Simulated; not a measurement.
InO (P-6m2), a vibration from a frozen displacement

Level of theory: DFT PBE+D3(BJ), scalar-relativistic, plane waves, PAW. Settings: plane waves to 420 eV, k-mesh 12×12×2 (Γ-centred), Gaussian smearing 0.05 eV. No spin polarisation. Energies are free energies at this smearing, counted from the undisturbed cell; pressure is positive in compression.

The undisturbed cell (relaxed at this level; it needn't be the usual structure):

```yaml
crystal:
  lattice:
    - [3.42978, 0.00000, 0.00000]
    - [-1.71489, 2.97028, 0.00000]
    - [0.00000, 0.00000, 15.85202]
  atoms:
    - { symbol: In, position: [0.66667, 0.33333, 0.58953] }
    - { symbol: In, position: [0.66667, 0.33333, 0.41047] }
    - { symbol: O, position: [0.00000, 0.00000, 0.63988] }
    - { symbol: O, position: [0.00000, 0.00000, 0.36012] }
```

Atom 3 (O) is moved by x along the Cartesian unit vector (0.707, 0.707, 0.000); the cell and all other atoms stay fixed. The cell's volume is 161.49 Å³; the moved atoms weigh 15.999 u together and the others 245.635 u.

| x (Å) | ΔE (meV/cell) | total force on the moved atoms along the move (eV/Å) | pressure (GPa) |
| --- | --- | --- | --- |
| -0.3000 | 322.11 | 1.9835 | 1.0923 |
| -0.2400 | 212.88 | 1.6540 | 0.7183 |
| -0.1800 | 124.09 | 1.3011 | 0.4104 |
| -0.1200 | 57.38 | 0.9165 | 0.1774 |
| -0.0600 | 14.99 | 0.4881 | 0.0292 |
| 0.0000 | 0.00 | 0.0000 | -0.0231 |
| 0.1200 | 70.18 | -1.2391 | 0.2154 |
| 0.1800 | 167.93 | -2.0440 | 0.5391 |
| 0.2400 | 318.82 | -3.0171 | 1.0247 |
| 0.3000 | 534.14 | -4.1989 | 1.6949 |

**Question.** What frequency belongs to this motion?

**Answer.** The force constant is k = −dF/dx = 8.865 eV/Å², from the parabola through x = -0.0600, 0 and 0.1200. In every cell the moved atoms swing against the rest, so the mass is μ = m₁m₂/(m₁ + m₂) = 15.021 u, and ν̃ = 521.5 cm⁻¹ × √(|k|/μ) = 401 cm⁻¹. Steps this long are already anharmonic: the energies of the same points give k = 9.273 eV/Å², so the harmonic k is uncertain by that gap or more. The pattern needn't be a normal mode: ν̃² is then a weighted mean of the squared nonzero frequencies at the zone centre of this cell, taken without macroscopic field, so it lies between the lowest and the highest of them.

**Question.** How far does the harmonic law reach?

**Answer.** At x = -0.300 Å, kx²/2 = 398.94 meV against the computed 322.11 meV (-19.3 %): the well softens in this direction at large amplitude.

Cost: 10 runs of about 2.7 core-minutes in all, on AMD EPYC 9R45 (Zen 5) (shared hosts).